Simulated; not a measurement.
**In$_{2}$O$_{3}$: energy along a strain**

In$_{2}$O$_{3}$, R-3c, a = 5.462 Å, c = 14.372 Å. This isn't the usual stable structure of the compound. The program: LDA, PAW, 420 eV, Γ-centred 6×6×6 mesh on 10 atoms, Gaussian smearing 0.05 eV; no spin polarisation. Cell vectors (Å): 2.731 1.577 4.791; -2.731 1.577 4.791; 0.000 -3.153 4.791. The cell is strained by x per cent times the pattern (0 1 0 0 0 0) in the order xx yy zz yz xz xy (engineering shears), with fractional coordinates held. y is the free energy over the start, V0 = 12.377 Å³/atom. Points with a strain past 8.5 % were computed too (5) and aren't used here.

```tsv
x (%)	y (meV/atom)
-7.50	86.31
-3.75	19.76
0.00	0.00
3.75	?
7.50	60.70
```

Task: Fit y = c2 x² + c3 x³ to the other rows, get the stiffness along the pattern, and predict the missing energy.

Result: Least squares on the rows shown. y = 1.3063 x² − 0.030322 x³. The clamped-ion stiffness p·C·p = 2 × 13.06 eV × 160.2 / 12.377 Å³ = 338 GPa, which is C22 in these axes. At x = 3.75 the fit asked for gives 16.77 meV/atom. The run gave 16.58 meV/atom, so the fit is 0.19 meV/atom too high, within twice the rms miss on the fitted rows (0.12 meV/atom).

Run times: 10 of the runs behind this (LDA single point; inputs of 10 atoms) needed 23 to 38 s of wall time each (median 32 s), on 2 threads of Intel Xeon at 2.5 GHz (Skylake/Cascade Lake). The hosts were shared, so the times are rough. The program was a development build.
